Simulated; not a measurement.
RbYP2O7: do the settings matter for the field gradients?

This input was run with an electronic-structure code:

```yaml
crystal:
  lattice:
    - [7.706, 0.0, 0.0]
    - [0.0, 10.927, 0.0]
    - [-2.2836940078, 0.0, 8.3420586595]
  atoms:
    - { symbol: Rb, position: [0.1898744731, 0.3159688312, 0.0586262864] }
    - { symbol: Rb, position: [0.8101255269, 0.8159688312, 0.4413737136] }
    - { symbol: Rb, position: [0.8101255269, 0.6840311688, 0.9413737136] }
    - { symbol: Rb, position: [0.1898744731, 0.1840311688, 0.5586262864] }
    - { symbol: "Y", position: [0.2313667662, 0.5952335619, 0.7522028868] }
    - { symbol: "Y", position: [0.7686332338, 0.0952335619, 0.7477971132] }
    - { symbol: "Y", position: [0.7686332338, 0.4047664381, 0.2477971132] }
    - { symbol: "Y", position: [0.2313667662, 0.9047664381, 0.2522028868] }
    - { symbol: P, position: [0.4439931138, 0.6414570944, 0.1880692433] }
    - { symbol: P, position: [0.5560068862, 0.1414570944, 0.3119307567] }
    - { symbol: P, position: [0.5560068862, 0.3585429056, 0.8119307567] }
    - { symbol: P, position: [0.4439931138, 0.8585429056, 0.6880692433] }
    - { symbol: P, position: [0.1339214759, 0.9007833518, 0.814752805] }
    - { symbol: P, position: [0.8660785241, 0.4007833518, 0.685247195] }
    - { symbol: P, position: [0.8660785241, 0.0992166482, 0.185247195] }
    - { symbol: P, position: [0.1339214759, 0.5992166482, 0.314752805] }
    - { symbol: O, position: [0.339944743, 0.9263270908, 0.8068341969] }
    - { symbol: O, position: [0.660055257, 0.4263270908, 0.6931658031] }
    - { symbol: O, position: [0.660055257, 0.0736729092, 0.1931658031] }
    - { symbol: O, position: [0.339944743, 0.5736729092, 0.3068341969] }
    - { symbol: O, position: [0.0766986188, 0.7269759938, 0.2457251392] }
    - { symbol: O, position: [0.9233013812, 0.2269759938, 0.2542748608] }
    - { symbol: O, position: [0.9233013812, 0.2730240062, 0.7542748608] }
    - { symbol: O, position: [0.0766986188, 0.7730240062, 0.7457251392] }
    - { symbol: O, position: [0.6338702895, 0.5873288631, 0.235654361] }
    - { symbol: O, position: [0.3661297105, 0.0873288631, 0.264345639] }
    - { symbol: O, position: [0.3661297105, 0.4126711369, 0.764345639] }
    - { symbol: O, position: [0.6338702895, 0.9126711369, 0.735654361] }
    - { symbol: O, position: [0.1374322226, 0.5900843849, 0.4903440092] }
    - { symbol: O, position: [0.8625677774, 0.0900843849, 0.0096559908] }
    - { symbol: O, position: [0.8625677774, 0.4099156151, 0.5096559908] }
    - { symbol: O, position: [0.1374322226, 0.9099156151, 0.9903440092] }
    - { symbol: O, position: [0.3384664373, 0.6087945052, 0.0178359188] }
    - { symbol: O, position: [0.6615335627, 0.1087945052, 0.4821640812] }
    - { symbol: O, position: [0.6615335627, 0.3912054948, 0.9821640812] }
    - { symbol: O, position: [0.3384664373, 0.8912054948, 0.5178359188] }
    - { symbol: O, position: [0.0178333717, 0.4990757992, 0.2127019199] }
    - { symbol: O, position: [0.9821666283, -0.0009242008, 0.2872980801] }
    - { symbol: O, position: [0.9821666283, 0.5009242008, 0.7872980801] }
    - { symbol: O, position: [0.0178333717, 1.0009242008, 0.7127019199] }
    - { symbol: O, position: [0.451829769, 0.7784601974, 0.2260902643] }
    - { symbol: O, position: [0.548170231, 0.2784601974, 0.2739097357] }
    - { symbol: O, position: [0.548170231, 0.2215398026, 0.7739097357] }
    - { symbol: O, position: [0.451829769, 0.7215398026, 0.7260902643] }
kpoints:
  mp_grid: { grid: [4, 3, 3] }
scf:
  occupations: { method: fermi_dirac, width: 0.02 }
hamiltonian:
  xc: pbe
  pseudopotentials: { kind: paw, source: jth }
output:
  forces: true
  stress: true
  populations: true
  efg:
    quadrupole_moments_barn: { Rb: 0.1335, O: -0.02558 }
    contact_densities: true
```

```sh
dft run input.yaml --threads 4 --pin off --max-ram 8192MiB --backend cpu --events-out ev --progress --plain --runs-dir out
```

It converged. Of its output the block on the nuclei alone is shown, without the SCF iterations, energies, forces and stress (one atom of each set):

```
--- PAW observables at the nuclei: V_zz in 10²¹ V/m², potentials from the cell's mean, atoms counted from 1 ---
  atom   1  Rb V_zz =    -3.705165   η = 0.1884   by run symmetry: allowed   C_q = -11.9603 MHz
            electrostatic potential = -5296.096821 V   contact ρ = 373339.316250 e/Å³
  atom   5  Y  V_zz =    +4.041239   η = 0.6400   by run symmetry: allowed
            electrostatic potential = -5700.005089 V   contact ρ = 459471.156512 e/Å³
  atom   9  P  V_zz =    +5.906492   η = 0.0950   by run symmetry: allowed
            electrostatic potential = -1488.146048 V   contact ρ = 16100.952207 e/Å³
  atom  13  P  V_zz =    +5.538916   η = 0.1146   by run symmetry: allowed
            electrostatic potential = -1488.165385 V   contact ρ = 16100.950088 e/Å³
  atom  17  O  V_zz =   +12.557012   η = 0.5747   by run symmetry: allowed   C_q = -7.7668 MHz
            electrostatic potential = -619.060852 V   contact ρ = 2159.344403 e/Å³
  atom  21  O  V_zz =    +8.566246   η = 0.1824   by run symmetry: allowed   C_q = -5.2984 MHz
            electrostatic potential = -620.305234 V   contact ρ = 2159.849833 e/Å³
  atom  25  O  V_zz =    +8.586862   η = 0.1636   by run symmetry: allowed   C_q = -5.3112 MHz
            electrostatic potential = -620.288979 V   contact ρ = 2159.714600 e/Å³
  atom  29  O  V_zz =    +8.691082   η = 0.1961   by run symmetry: allowed   C_q = -5.3756 MHz
            electrostatic potential = -620.521434 V   contact ρ = 2159.511498 e/Å³
  atom  33  O  V_zz =    +8.784341   η = 0.0798   by run symmetry: allowed   C_q = -5.4333 MHz
            electrostatic potential = -620.397169 V   contact ρ = 2159.564181 e/Å³
  atom  37  O  V_zz =    +8.600252   η = 0.1129   by run symmetry: allowed   C_q = -5.3194 MHz
            electrostatic potential = -620.318949 V   contact ρ = 2159.831411 e/Å³
  atom  41  O  V_zz =    +8.708009   η = 0.1829   by run symmetry: allowed   C_q = -5.3861 MHz
            electrostatic potential = -620.395791 V   contact ρ = 2159.914100 e/Å³
```

(1) Can these gradients be trusted, and how do they compare with a run on standard settings?

## Answers

(1) As results of these settings, within the limits told below. Against the standard input the change is `hamiltonian.pseudopotentials`: {kind: paw} → {kind: paw, source: jth}. A site carries the number of its first atom; V_zz in 10²¹ V/m².

```csv
site,V_zz standard,η standard,V_zz here,η here
Rb,-3.66,0.19,-3.71,0.19
Y,4.07,0.64,4.04,0.64
P9,5.21,0.10,5.91,0.09
P13,4.90,0.10,5.54,0.11
O17,12.74,0.56,12.56,0.57
O21,8.62,0.18,8.57,0.18
O25,8.66,0.16,8.59,0.16
O29,8.83,0.20,8.69,0.20
O33,8.91,0.08,8.78,0.08
O37,8.66,0.11,8.60,0.11
O41,8.77,0.18,8.71,0.18
```

The largest change of V_zz is on P9, from 5.21 to 5.91. In per cent, |V_zz| changes by +1 on Rb, -1 on Y, +13 on P, -2 to -1 on O (all sites that start above 0.5). The cutoff that the program takes moves with it, from 420 to 1380 eV. The changed run reads another set of PAW files. New warnings: gemm arenas ram narrowed, radial quadrature taken, slots ram shed.

On the reference run: Without spin–orbit coupling (the program notes it for Rb and Y) the gradients can shift by some per cent, and by up to a factor of two, as the program warns. The database positions were far from equilibrium, so the relaxed structure may not be the compound's real one.

Of two timed runs behind this (inputs of 44 atoms), the shorter needed 6.6 min of wall time and the longer 9.7 min, on 4 threads of Arm Neoverse V1. The hosts were shared with other jobs. The program was a development build.
